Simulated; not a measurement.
# Al2O3: ideal shear of a crystal plane

Theory: DFT LDA, scalar-relativistic, plane waves, PAW. The runs took a 420 eV cutoff, a Γ-centred 5×5×3 mesh and Gaussian smearing (0.05 eV). No spin polarisation. Energies are free energies at this smearing, counted from the undisturbed cell; pressure is positive in compression.

The undisturbed cell (relaxed at this level; this form isn't the usual structure):

```
Al O
1.0
     0.00000    5.46787    0.00000
    -4.81718    2.73394    0.00000
     0.00000    0.00000    9.77858
Al O
8 12
Direct
  0.67106 0.33537 0.08613
  0.67106 0.33537 0.58613
  0.00643 0.66463 0.08613
  0.00643 0.66463 0.58613
  0.99357 0.33537 0.83613
  0.99357 0.33537 0.33613
  0.32894 0.66463 0.83613
  0.32894 0.66463 0.33613
  0.21932 0.00000 0.86676
  0.21932 0.00000 0.36676
  0.65931 0.44211 0.91392
  0.65931 0.44211 0.41392
  0.10141 0.55789 0.91392
  0.10141 0.55789 0.41392
  0.89859 0.44211 0.66392
  0.89859 0.44211 0.16392
  0.34069 0.55789 0.66392
  0.34069 0.55789 0.16392
  0.78068 0.00000 0.11676
  0.78068 0.00000 0.61676
```

The cut lies on the cell's a–b face, a (0 0 1) plane (indices in the standard cell, whose axes needn't be the Cartesian ones shown) of area 26.34 Å², between layers 1.68 Å apart. Vector c is tilted by f times 0·a + 1·b (length 5.539 Å) with the atoms' Cartesian places fixed: one unrelaxed fault a cell. The traction is dγ/du, the slope of γ against the slip u in Å.

```
     f  γ (mJ/m²) traction (GPa)
0.0000          0             0.0
0.1000        426            13.6
0.2000       1318            17.8
0.3000       2295            16.0
0.4000       2924             6.0
0.5000       3022            -1.0
0.6000       2890            -4.2
0.7000       2424           -13.4
0.8000       1454           -19.9
0.9000        444           -14.7
```

**Question.** Read off the first barrier and the stress needed to climb it, and compare with Frenkel's sinusoid.

**Answer.** The traction changes sign between f = 0.400 and 0.500, so by linear interpolation the first maximum lies at f = 0.485, a slip of 2.69 Å, with γ ≈ 3028 mJ/m², which stands in for the unstable fault energy γ_us, and the steepest sampled slope before it is 17.8 GPa. A sinusoid γ = γ_us sin²(πu/λ) with its maximum there has λ = 5.37 Å and a largest slope πγ_us/λ = 17.7 GPa (1 mJ/m² per Å = 0.01 GPa). The stand-in is too high: the stress and forces give a traction of 8.6 GPa across the line at this point, so it is no saddle, and slip that bends off the line crosses lower.

**Question.** Is there a metastable fault on this line?

**Answer.** Apart from points where γ returns to about zero, no local minimum shows among the samples, so at this sampling the line offers no fault for a dislocation to split on; a fault can still lie off the line.

The cut is rigid; relaxing the faces lowers these energies and usually the stresses.

Cost: 10 runs of about 15 core-minutes in all, on Intel Xeon Processor @ 2.50GHz (Skylake/Cascade Lake) (shared hosts).